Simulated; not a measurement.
## BaHCl, settings compared

The input file (plane waves):

```yaml
crystal:
  lattice:
    - [4.399537, 0.0, 0.0]
    - [0.0, 4.399537, 0.0]
    - [0.0, 0.0, 7.247121]
  atoms:
    - { symbol: Cl, position: [0.25, 0.25, 0.6526] }
    - { symbol: Cl, position: [0.75, 0.75, 0.3474] }
    - { symbol: Ba, position: [0.25, 0.25, 0.2091] }
    - { symbol: Ba, position: [0.75, 0.75, 0.7909] }
    - { symbol: H, position: [0.75, 0.25, 0.0] }
    - { symbol: H, position: [0.25, 0.75, 0.0] }
  symmetry: { tolerance: 0.0003 }
kpoints:
  mp_grid: { grid: [4, 4, 3], shift: [0, 0, 0] }
magnetization:
  spin_polarized: false
scf:
  occupations: { method: fermi_dirac }
hamiltonian:
  pseudopotentials: { kind: paw }
  xc: pbe
basis:
  ecutwfc: 420
output:
  forces: true
  stress: true
  eigenvalues: true
  write_density: true
  write_potential: true
  elf: true
  volumetric_format: npy
```

Run with:

```bash
dft run input.yaml --threads 1 --pin off --max-ram 2560MiB --backend cpu --events-out ev --progress --plain --runs-dir out
```

Origin of the cell: a database entry, scaled a little.

The smearing width isn't typed, so it takes its default of 0.1 eV.

Output of this run (shortened):

```
Pseudopotentials: kind: paw
Pseudopotential: Cl, paw, valence charge 7, recommended cutoff 420 eV (normal), Cl.paw
Pseudopotential: Ba, paw, valence charge 10, recommended cutoff 420 eV (normal), Ba.paw
Pseudopotential: H, paw, valence charge 1, recommended cutoff 420 eV (normal), H.paw
Functional definition: PBE
  exchange = pbe_x(kappa = kappa, mu = beta*pi^2/3)
  correlation = pbe_c(beta = beta)
Crystal: 6 atoms, lattice volume = 140.275 Å³
Basis set: ecut = 420 eV, 2737 PW (Γ), exchange–correlation on 60×60×100 points (8 copies of the dense FFT grid, shifted against one another)
Bands: 24, of which v1, the nominal top of the filled ones, is band 18 counted from 1 (17 counted from 0)
Symmetry: 16 space group operations
Space group: P4/nmm (ITA 129), of the structure as read, at distance tolerance 1.6e-3 Å
[… 7 lines left out …]
Initial density: superposition of atomic densities (neutral atoms: chi_scale 0, normalization atom), corrected by the library's trained network
Functional: x = pbe(κ = 0.804, μ = 0.219515), c = pbe(β = 0.066725)
SCF iter   1: F=—  HF=-14099.433166 eV  Δρ=9.75e-4  dr2=1.12e-3
SCF iter   2: F=—  HF=-14099.434837 eV  Δρ=6.48e-4  dr2=5.55e-4
SCF iter   3: F=—  HF=-14099.434876 eV  Δρ=4.23e-4  dr2=1.92e-4
SCF iter   4: F=—  HF=-14099.435016 eV  Δρ=1.54e-4  dr2=1.35e-5
SCF iter   5: F=—  HF=-14099.435079 eV  Δρ=8.42e-5  dr2=1.60e-5
SCF iter   6: F=—  HF=-14099.435073 eV  Δρ=2.87e-5  dr2=1.98e-6
SCF iter   7: F=-14099.435073 eV  HF=-14099.435073 eV  Δρ=5.28e-6  dr2=6.90e-8
SCF 1 converged in 7 iterations: F = -14099.435073 eV  dr2 = 6.90e-8
SCF converged after 7 iterations
Free energy (F): -14099.435073 eV
Harris-Foulkes:  -14099.435073 eV  (|F-HF|=4.81e-8)
Internal energy: -14099.435073 eV  (E = F + TS)
E sigma→0 (E₀):  -14099.435073 eV
Entropy (-TS):   -0.000000 eV (-0.000 meV/atom)
Fermi energy:    6.806902 eV
--- Per-component energies (eV) ---
  E_band       = -140.027708
  E_kinetic    = 687.401715
  E_local      = -1018.982732  (includes V_loc(G=0)·N_el)
  E_nonlocal   = 173.223724
  E_hartree    = 313.159009
  E_xc         = -570.797131
  E_vxc        = -541.580781  (∫ρ·V_xc dr)
  E_paw        = -11771.079850  (= ΣΔE_a)
  E_vpaw       = -66.402980  (= ΣTr[D̂ρ^β])
  E_aug_tail   = -0.002119  (compensation charges beyond the density's cutoff)
  E_ewald      = -1912.357689
  E_smearing   = -0.000000  (= −TS)
  Σ components = -14099.435073   (vs F -14099.435073, Δ=0.00e0)
--- Forces (eV/Å), atoms counted from 1 ---
  atom   1  Cl     0.000000     0.000000     0.030808
  atom   2  Cl     0.000000     0.000000    -0.030808
  atom   3  Ba     0.000000     0.000000    -0.094873
  atom   4  Ba     0.000000     0.000000     0.094873
  atom   5  H      0.000000     0.000000     0.000000
  atom   6  H      0.000000     0.000000    -0.000000
  max |Σ_I F_I| component: 0.00e0 eV/Å
--- Stress (GPa, compression-positive) ---
        0.359519       0.000000       0.000000
        0.000000       0.359519       0.000000
        0.000000       0.000000       0.413668
  P = ⅓ Tr σ = 0.3776 GPa (3.776 kbar)
```

The same input was run again with these changes:

1. `scf.mixing.algorithm` default → msr1; `scf.mixing.beta` default → 0.1
2. `scf.mixing.preconditioner` default → kerker_dos
3. `crystal.symmetry` { tolerance: 0.0003 } → { detect: false }
4. `hamiltonian.dispersion` default → d3bj; `kpoints.mp_grid.grid` [4, 4, 3] → [3, 3, 2]

```
 run        end  SCF iterations  P (GPa)  max force component (eV/Å)  gap on mesh (eV)  moment (μB)  ΔE(σ→0) (meV/atom)
base  converged               7     0.38                       0.095              3.61            –                   0
   1  converged              10     0.38                       0.095              3.61            –                0.00
   2  converged               8     0.38                       0.095              3.61            –                0.00
   3  converged               7     0.38                       0.095              3.61            –                0.00
   4  converged               6    -0.87                       0.088              3.40            –                   –
```

Energies are compared only where functional, datasets, charge and starting cell are the same.

Not properties of the system: run 4 (too coarse or loose: `kpoints.mp_grid.grid` = [3, 3, 2]).

The base run ran for 4 s on 1 thread of Arm Neoverse V1, with other jobs on the host, peak memory 0.36 GiB, from the program's own first density.
